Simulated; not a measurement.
## How CuCl answers to pressure

```cif
data_structure
_symmetry_space_group_name_H-M 'P6_3mc'
_symmetry_Int_Tables_number 186
_cell_length_a 3.9100
_cell_length_b 3.9100
_cell_length_c 6.4200
_cell_angle_alpha 90.000
_cell_angle_beta 90.000
_cell_angle_gamma 120.000
_cell_volume 85.00
loop_
_atom_site_label
_atom_site_type_symbol
_atom_site_symmetry_multiplicity
_atom_site_Wyckoff_symbol
_atom_site_fract_x
_atom_site_fract_y
_atom_site_fract_z
_atom_site_occupancy
Cu1 Cu 2 b 0.33333 0.66667 0.00000 1
Cl1 Cl 2 b 0.33333 0.66667 0.38500 1
```

The runs use the primitive cell with vectors (3.910, 0.000, 0.000), (-1.955, 3.386, 0.000), (0.000, 0.000, 6.420) Å, to which the k mesh refers.

The cell is COD entry 9008865, as deposited and not checked against the literature; nothing was relaxed.

Theory: DFT, PBE, all-electron LAPW, scalar-relativistic.

Sampling and basis: a Γ-centred 12×12×7 k mesh, Fermi–Dirac smearing of 0.03 eV, basis error target 1 meV/atom, no spin polarisation.

The cell is scaled evenly with fractional coordinates held. Semilocal gaps are too small, but their slopes carry over better.

```tsv
V/V(cell)	P (GPa)	gap on the k mesh (eV)
0.9600	-0.79	0.507
0.9800	-1.65	0.473
0.9900	-2.04	0.457
1.0000	-2.41	0.442
1.0100	-2.75	0.427
1.0200	-3.07	0.413
1.0400	-3.65	0.387
1.0600	-4.16	0.363
```

(1) From the rows at 0.9900 and 1.0100, what is the bulk modulus at the cell's volume?

(2) What are the gap's volume deformation potential and pressure coefficient?

(3) Predict the row at V/V(cell) = 0.9400. How far is a linear estimate of P off?

Answers

(1) B = −ΔP/Δln V = −[(-2.75) − (-2.04)]/0.02000 = 35.5 GPa. This is the modulus at -2.41 GPa, not at zero pressure.

(2) dEg/dln V = (0.427 − 0.457)/0.02000 = -1.50 eV, and dEg/dP = −(dEg/dln V)/B = 42 meV/GPa: pressure widens the gap.

(3) P = 0.18 GPa, gap 0.544 eV. The linear estimate P(cell) − B ln(V/V(cell)) = -0.21 GPa misses by 0.39 GPa, since the modulus grows under compression.

Timing: 9 timed runs behind this (inputs of 4 atoms) took 60 s to 1.8 min of wall time each (median 74 s), on one thread of Intel Xeon 6975P-C (Granite Rapids) or Intel Xeon Platinum 8488C (Sapphire Rapids), where recorded. Launch command of the longest: `dft run input.yaml --threads 1 --pin off --max-ram 6144MiB --backend cpu --events-out ev --progress --plain --runs-dir out`. Some hosts were shared, and the program was a development build.
